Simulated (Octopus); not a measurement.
**CsH under changes of volume**

One of the cells (32.401 Å³/atom); the others are scaled copies at fixed shape and fractional positions:

```
Cs H
1.0
     0.00000    3.18800    3.18800
     3.18800    0.00000    3.18800
     3.18800    3.18800    0.00000
Cs H
1 1
Direct
  0.00000 0.00000 0.00000
  0.50000 0.50000 0.50000
```

```yaml
Program: Octopus 16.4
Functional: PBE
Potentials_or_basis: pseudodojo_pbe (PseudoDojo 0.5, PBE)
Grid_spacing: 0.141 Å
k_mesh: 7 × 7 × 7
Occupations: fermi-dirac, width 0.05 eV
Spin: no spin polarisation
```

```tsv
volume (Å³/atom)	energy over the lowest point (meV/atom)	gap on the mesh (eV)
30.457	?	?
31.105	6.35	2.54
31.753	2.77	2.56
32.401	0.89	2.58
33.049	0.00	2.59
33.697	0.59	2.61
34.345	2.57	2.62
```

What does the run at 30.457 Å³/atom give?

Energy over the lowest point 10.53 meV/atom; gap on the mesh 2.52 eV.

Worked out: A Birch-Murnaghan fit of order 3 (a polynomial in V^(-2/3)) to the other rows has its minimum at 33.08 Å³/atom with B0 = V·E''(V) = 17.0 GPa (rough, since the energies scatter). It gives 11.11 meV/atom at 30.457 Å³/atom, against the run's 10.53. A straight line through the other rows of the gap, of slope 0.808 eV per unit of ln V (its deformation potential), extrapolates to 2.53 eV, against the run's 2.52.

Energies are extrapolated to zero smearing.

Caveats: spin-orbit coupling is left out, which moves the levels of the heavy elements; an odd mesh through Γ misses points on the zone boundary, where band edges often lie.

Run times: 7 timed runs behind this (PBE equation of state; inputs of 2 atoms) took 2.1 to 2.3 min of wall time each (median 2.2 min), on one thread of Intel Xeon Platinum 8488C (Sapphire Rapids). Launch command: `OMP_NUM_THREADS=1 octopus > out.log`. The hosts were shared with other jobs, which can slow a run.
